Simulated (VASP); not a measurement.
# SnS2 in VASP: a series of runs

One slab, SnS2, is run at these levels: PBEsol; tasks: single point.

Program: VASP 6.6.1. These are calculated values, not measurements. Logs are shortened: lines on timing, memory, paths and dates and some standing lists are left out, and cuts for length are marked.

## (1) The slab as given

The cell holds a slab with vacuum, 3 atoms: a = 3.639 Å, b = 3.639 Å, c = 12.934 Å, α = 90.00°, β = 90.00°, γ = 120.00°.

## (2) Single point, PBEsol

Input file INCAR:

```
SYSTEM = SnS2
ALGO = Normal
DIPOL = 0.5 0.5 0.500
EDIFF = 1E-7
ENCUT = 400
GGA = PS
IDIPOL = 3
ISIF = 2
ISMEAR = 0
LASPH = .TRUE.
LCHARG = .FALSE.
LDIPOL = .TRUE.
LREAL = .FALSE.
LVACPOTAV = .TRUE.
LVHAR = .TRUE.
LWAVE = .FALSE.
NBANDS = 24
NELM = 120
PREC = Accurate
SIGMA = 0.05
```

Input file KPOINTS:

```
k-points
0
G
  5 5 1
  0 0 0
```

Input file POSCAR:

```
SnS2
1.0
    3.6390000000      0.0000000000      0.0000000000
   -1.8195000000      3.1514664400      0.0000000000
    0.0000000000      0.0000000000     12.9340000000
S Sn
2 1
Direct
    0.6666666667      0.3333333333      0.3865780114
    0.3333333333      0.6666666667      0.6134219886
    0.0000000000      0.0000000000      0.5000000000
```

Potentials or basis: VASP PAW PBE potentials, release 64 (S, Sn_d).

On the command line:

```bash
$ cat potpaw_PBE.64/S/POTCAR potpaw_PBE.64/Sn_d/POTCAR > POTCAR
$ mpirun -np 1 vasp_std > vasp.out
```

OUTCAR:

```text
SYSTEM = SnS2
   EDIFF = 1E-7
   ENCUT = 400
   GGA = PS
   ISIF = 2
   ISMEAR = 0
   LASPH = .TRUE.
   LREAL = .FALSE.
   NELM = 120
   PREC = Accurate

 Found      5 irreducible k-points:

 Following reciprocal coordinates:
            Coordinates               Weight
  0.000000  0.000000  0.000000      1.000000
  0.200000  0.000000  0.000000      6.000000
  0.400000  0.000000  0.000000      6.000000
  0.200000  0.200000  0.000000      6.000000
  0.400000  0.200000  0.000000      6.000000
   k-points           NKPTS =      5   k-points in BZ     NKDIM =      5   number of bands    NBANDS=     24
   number of dos      NEDOS =    301   number of ions     NIONS =      3
   total plane-waves  NPLWV =  48384
   dimension x,y,z NGX =    24 NGY =   24 NGZ =   84
   dimension x,y,z NGXF=    48 NGYF=   48 NGZF=  168
   ions per type =               2   1
   NGX,Y,Z   is equivalent  to a cutoff of  10.96, 10.96, 10.80 a.u.
   NGXF,Y,Z  is equivalent  to a cutoff of  21.93, 21.93, 21.59 a.u.
 SYSTEM =  SnS2
   PREC   = accura    normal or accurate (medium, high low for compatibility)
   ISTART =      0    job   : 0-new  1-cont  2-samecut
   ICHARG =      2    charge: 1-file 2-atom 10-const
   ISPIN  =      1    spin polarized calculation?
   LNONCOLLINEAR =      F non collinear calculations
   LSORBIT =      F    spin-orbit coupling
   LASPH  =      T    aspherical Exc in radial PAW
   ENCUT  =  400.0 eV  29.40 Ry    5.42 a.u.   5.93  5.93 21.09*2*pi/ulx,y,z
   NELM   =    120;   NELMIN=  2; NELMDL= -5     # of ELM steps
   EDIFF  = 0.1E-06   stopping-criterion for ELM
   LREAL  =      F    real-space projection
   EDIFFG = 0.1E-05   stopping-criterion for IOM
   NSW    =      0    number of steps for IOM
   IBRION =     -1    ionic relax: 0-MD 1-quasi-New 2-CG
   NFREE  =      0    steps in history (QN), initial steepest desc. (CG)
   ISIF   =      2    stress and relaxation
   ISYM   =      2    0-nonsym 1-usesym 2-fastsym
   POTIM  = 0.5000    time-step for ionic-motion
   TEBEG  =    0.0;   TEEND  =   0.0 temperature during run
   PSTRESS=    0.0 pullay stress
   NELECT =      26.0000    total number of electrons
   NUPDOWN=      -1.0000    fix difference up-down
   EMIN   =  10.00;   EMAX   =-10.00  energy-range for DOS
   EFERMI =   0.00;   METHOD = LEGACY
   ISMEAR =     0;   SIGMA  =   0.05  broadening in eV -4-tet -1-fermi 0-gaus
   EFERMI_NEDOS =   21; number of points for ismear=-14 and -15
   IALGO  =     38    algorithm
   IMIX   =      4    mixing-type and parameters
     AMIX     =   0.40;   BMIX     =  1.00
     AMIX_MAG =   1.60;   BMIX_MAG =  1.00
  volume/ion in A,a.u.               =      49.44       333.66
  Fermi-wavevector in a.u.,A,eV,Ry     =   0.916200  1.731366 11.421025  0.839422
  Thomas-Fermi vector in A             =   2.041028
   LORBIT       =      0    0 simple, 1 ext, 2 COOP (PROOUT), +10 PAW based schemes
   GGA     = PS    functional components
   LHFCALC =     F    Hartree Fock is set to
   AEXX    =    0.0000 exact exchange contribution
   IVDW    =     0    specifies the selected vdW correction
   LEPSILON=     F    determine dielectric tensor
   LRPA    =     F    only Hartree local field effects (RPA)
 non-spin polarized calculation
 Gauss-broadening in eV      SIGMA  =   0.05
  energy-cutoff  :      400.00
  volume of cell :      148.33
 maximum number of plane-waves:      2706
 NGX is ok and might be reduce to    24
   NGX = 11   NGY = 11   NGZ = 43

 number of electron      26.0000001 magnetization

 dipolmoment           0.000000      0.000000      0.000000 electrons x Angstroem

 Free energy of the ion-electron system (eV)
  ---------------------------------------------------
  ext. energy  EPLUGINS =         0.00000000
  ---------------------------------------------------
  free energy    TOTEN  =       -14.21861296 eV

  energy without entropy =      -14.21861296  energy(sigma->0) =      -14.21861296

 E-fermi :  -1.2982     XC(G=0):  -5.1200

 val. band max:       -1.6243369019   @ k =   0.2000   0.0000   0.0000
 cond. band min:       0.1497211786   @ k =   0.4000   0.0000   0.0000
 fundamental gap:      1.7740580806
 Fermi energy:        -1.2981872492

 k-point     1 :       0.0000    0.0000    0.0000
  band No.  band energies     occupation
      1     -22.2995      2.00000
      2     -22.2995      2.00000
      3     -22.2558      2.00000
      4     -22.2260      2.00000
      5     -22.2260      2.00000
      6     -15.2110      2.00000
[... 16 lines left out ...]
     23       8.1399      0.00000
     24       9.5332      0.00000

 k-point     2 :       0.2000    0.0000    0.0000
  band No.  band energies     occupation
      1     -22.3260      2.00000
      2     -22.2792      2.00000
      3     -22.2452      2.00000
      4     -22.2322      2.00000
      5     -22.2217      2.00000
      6     -14.7625      2.00000
[... 16 lines left out ...]
     23       8.4331      0.00000
     24       8.5194      0.00000

 k-point     3 :       0.4000    0.0000    0.0000
  band No.  band energies     occupation
      1     -22.3753      2.00000
      2     -22.2659      2.00000
      3     -22.2639      2.00000
      4     -22.1997      2.00000
      5     -22.1947      2.00000
      6     -13.6340      2.00000
[... 16 lines left out ...]
     23       9.9442      0.00000
     24      10.5684      0.00000

 k-point     4 :       0.2000    0.2000    0.0000
  band No.  band energies     occupation
      1     -22.3470      2.00000
      2     -22.2829      2.00000
      3     -22.2466      2.00000
      4     -22.2283      2.00000
      5     -22.1963      2.00000
      6     -13.9481      2.00000
[... 16 lines left out ...]
     23       9.1547      0.00000
     24       9.5041      0.00000

 k-point     5 :       0.4000    0.2000    0.0000
  band No.  band energies     occupation
      1     -22.3567      2.00000
      2     -22.2920      2.00000
      3     -22.2487      2.00000
      4     -22.2048      2.00000
      5     -22.1973      2.00000
      6     -13.0239      2.00000
[... 16 lines left out ...]
     23       9.2426      0.00000
     24       9.5086      0.00000

------------------------ aborting loop because EDIFF is reached ----------------------------------------

  FORCE on cell =-STRESS in cart. coord.  units (eV):
  Direction    XX          YY          ZZ          XY          YZ          ZX
  --------------------------------------------------------------------------------------
  -------------------------------------------------------------------------------------
  Total        0.3298252      0.3298252      0.2444640     -0.0000000      0.0000000      0.0000000
  in kB        3.5625979      3.5625979      2.6405717     -0.0000000      0.0000000      0.0000000
  external PRESSURE =       3.2552558 kB  Pullay stress =       0.0000000 kB

 VOLUME and BASIS-vectors are now :
 -----------------------------------------------------------------------------
  energy-cutoff  :      400.00
  volume of cell :      148.33
      direct lattice vectors                 reciprocal lattice vectors
     3.639000000  0.000000000  0.000000000     0.274800769  0.158656298  0.000000000
    -1.819500000  3.151466440  0.000000000     0.000000000  0.317312597  0.000000000
     0.000000000  0.000000000 12.934000000     0.000000000  0.000000000  0.077315602

 POSITION                                       TOTAL-FORCE (eV/Angst)
 -----------------------------------------------------------------------------------
      1.81950      1.05049      5.00000        -0.000000     -0.000000     -0.093293
     -0.00000      2.10098      7.93400         0.000000      0.000000      0.093293
      0.00000      0.00000      6.46700         0.000000      0.000000      0.000000
 -----------------------------------------------------------------------------------
    total drift:                                0.000000      0.000000     -0.000000

  FREE ENERGIE OF THE ION-ELECTRON SYSTEM (eV)
  ---------------------------------------------------
  free  energy   TOTEN  =       -14.2186129596 eV

  energy  without entropy=      -14.2186129596  energy(sigma->0) =      -14.21861296

 vacuum level on the upper side and lower side of the slab         5.128         5.128
```

Run time: 15 s. Hardware: 1 thread of Intel Xeon 6975P-C (Granite Rapids), shared host; peak memory 0.19 GiB.

These settings aren't checked as converged: the numbers below hold their error.

Results:

```yaml
Free_energy: -14.2186 eV
Largest_force: 0.093 eV/Å
Band_gap_on_the_k_mesh: 1.77 eV, indirect (least direct gap 1.98 eV)
Ionisation_potential_of_the_upper_face: 6.75 eV
```

Caveat: the PAW data sets were made with another functional, which shifts forces and pressure a little; spin-orbit coupling is left out, which moves the levels of the heavy elements.

## (3) Single point, PBEsol

This run uses another cell than the first one, of 34.15 Å³/atom, 0.691 times its volume.

Edit INCAR of step 2 so:

```diff
@@ -2,3 +2,2 @@
 ALGO = Normal
-DIPOL = 0.5 0.5 0.500
 EDIFF = 1E-7
@@ -11,3 +10,2 @@
 LCHARG = .FALSE.
-LDIPOL = .TRUE.
 LREAL = .FALSE.
```

Input file KPOINTS:

```
k-points
0
G
  7 7 1
  0 0 0
```

Input file POSCAR:

```
SnS2
1.0
    3.6390000000      0.0000000000      0.0000000000
   -1.8195000000      3.1514664400      0.0000000000
    0.0000000000      0.0000000000      8.9340000000
S Sn
2 1
Direct
    0.6666666667      0.3333333333      0.3357958361
    0.3333333333      0.6666666667      0.6642041639
    0.0000000000      0.0000000000      0.5000000000
```

Potentials or basis: VASP PAW PBE potentials, release 64 (S, Sn_d).

On the command line:

```bash
$ cat potpaw_PBE.64/S/POTCAR potpaw_PBE.64/Sn_d/POTCAR > POTCAR
$ mpirun -np 1 vasp_std > vasp.out
```

It took 10 s on 1 thread of Intel Xeon 6975P-C (Granite Rapids), shared host; peak memory 0.17 GiB.

These settings aren't checked as converged: the numbers below hold their error.

What came out:

```yaml
Free_energy: -14.2351 eV
Largest_force: 0.104 eV/Å
Band_gap_on_the_k_mesh: 1.66 eV, indirect (least direct gap 1.91 eV)
```

Caveat: the PAW data sets were made with another functional, which shifts forces and pressure a little; spin-orbit coupling is left out, which moves the levels of the heavy elements.
